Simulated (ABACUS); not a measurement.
ZnSe (Stilleite):

```
Se Zn
1.0
     0.00000    2.83380    2.83380
     2.83380    0.00000    2.83380
     2.83380    2.83380    0.00000
Se Zn
1 1
Cartesian
  4.2507 4.2507 4.2507
  0.0000 0.0000 0.0000
```

Base run:

- Program: ABACUS 3.10.1
- Functional: SOGGA
- Potentials or basis: PseudoDojo NC SR 0.4.1 PBE standard
- Cutoff: 1184 eV
- Density cutoff: 4735 eV
- Basis: plane waves
- k mesh: 6 × 6 × 6
- Occupations: fermi-dirac, width 0.05 eV
- Spin: no spin polarisation

Its results: band gap on the k mesh 1.17 eV, direct.

Q: The run is repeated on the same cell with these changes: functional from SOGGA to OLYP. What comes out?

A: Band gap on the k mesh 1.77 eV, direct.

A k mesh can miss the band edges.

Not every run made on this cell is shown here.

Timing: of two timed runs behind this (inputs of 2 atoms), the shorter took 10 s of wall time and the longer 11 s, on 4 MPI ranks of Intel Xeon Platinum 8488C (Sapphire Rapids). The hosts were shared with other jobs, which can slow a run.
